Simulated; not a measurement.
# SnAs (Fm-3m): equation of state

One table from this session's results is given with a row withheld; the runs are named, their logs left out.

The COD entry's cell or inner coordinates are ideal or old and differ from later refinements, so a difference from it is no clean test against experiment.

Computed with an electronic-structure code (DFT r²SCAN, scalar-relativistic, plane waves, PAW, unless a step's input says otherwise).

### The structure to begin with

The structure is cubic, space group Fm-3m (No. 225). Conventional cell: a = 5.749 Å, b = 5.749 Å, c = 5.749 Å, α = 90.00°, β = 90.00°, γ = 90.00°. Around Sn (site symmetry m-3m) lie 6 As at 2.87 Å. Around As (site symmetry m-3m) lie 6 Sn at 2.87 Å.

Structure file:

```cif
data_structure
_symmetry_space_group_name_H-M 'Fm-3m'
_symmetry_Int_Tables_number 225
_cell_length_a 5.7493
_cell_length_b 5.7493
_cell_length_c 5.7493
_cell_angle_alpha 90.000
_cell_angle_beta 90.000
_cell_angle_gamma 90.000
_cell_volume 190.04
loop_
_atom_site_label
_atom_site_type_symbol
_atom_site_symmetry_multiplicity
_atom_site_Wyckoff_symbol
_atom_site_fract_x
_atom_site_fract_y
_atom_site_fract_z
_atom_site_occupancy
Sn1 Sn 4 a 0.00000 0.00000 0.00000 1
As1 As 4 b 0.50000 0.00000 0.00000 1
```

An earlier run at r²SCAN left this cell at 23.754 Å³/atom and 0.00 GPa (14×14×14 mesh).

Volume factors to run: 0.980, 1.020, 0.960, 1.040.

Set-up of the first run:

input.yaml reads:

```yaml
crystal:
  lattice:
    - [0.0, 2.8553336791, 2.8553336791]
    - [2.8553336791, 0.0, 2.8553336791]
    - [2.8553336791, 2.8553336791, 0.0]
  atoms:
    - { symbol: Sn, position: [0.0, 0.0, 0.0] }
    - { symbol: As, position: [0.5, 0.5, 0.5] }
basis:
  ecutwfc: 500
  ecutrho_ratio: 4
kpoints:
  mp_grid: { grid: [14, 14, 14] }
hamiltonian:
  xc: r2scan
scf:
  occupations: { method: gaussian, width: 0.05 }
output:
  forces: true
  stress: true
  eigenvalues: true
```

The run is started by

```
$ dft run input.yaml --threads 1 --pin off --max-ram 2560MiB --backend cpu --events-out ev --progress --plain --runs-dir out
```

Steps of the session up to this table: At 0.980 of the relaxed volume; Scaling the volume by 1.020; Scaling the volume by 0.960; Volume × 1.040.

One table of the session follows, with a row left open; its other results are not shown here.

| volume (Å³/atom) | energy (meV/atom) | pressure (GPa) |
| --- | --- | --- |
| 22.804 | 9.32 | 3.23 |
| 23.279 | 2.25 | 1.53 |
| 23.754 | 0.00 | 0.00 |
| 24.230 | ? | ? |
| 24.705 | 7.84 | -2.56 |

Estimate the missing values for volume (Å³/atom) = 24.230.

Worked estimate for «energy (meV/atom)». A straight line through the neighbours (23.754, 0.00) and (24.705, 7.84) gives 0.00 + (7.84 − 0.00) × (24.230 − 23.754) / (24.705 − 23.754) = 3.92; a parabola fitted to 3 rows on both sides gives 1.87.

The run gave: energy (meV/atom): 2.03; pressure (GPa): -1.35. In «energy (meV/atom)» the line misses by +1.89 and the parabola by -0.16.

volume (Å³/atom), energy (meV/atom) and a bar:
```
    22.80        9.3 ##############################
    23.28        2.3 #######
    23.75        0.0 
    24.23        2.0 #######
    24.70        7.8 #########################
```

Limits of these values: Spin–orbit coupling is left out, though the cell holds Sn; it can open a gap where p bands cross.

Cost: 5 of the runs behind this (r2SCAN single point; inputs of 2 atoms) took 10 to 49 s of wall time each (median 12 s), on one thread of Arm Neoverse V1. The hosts were shared, so the times are rough. The program was a development build.
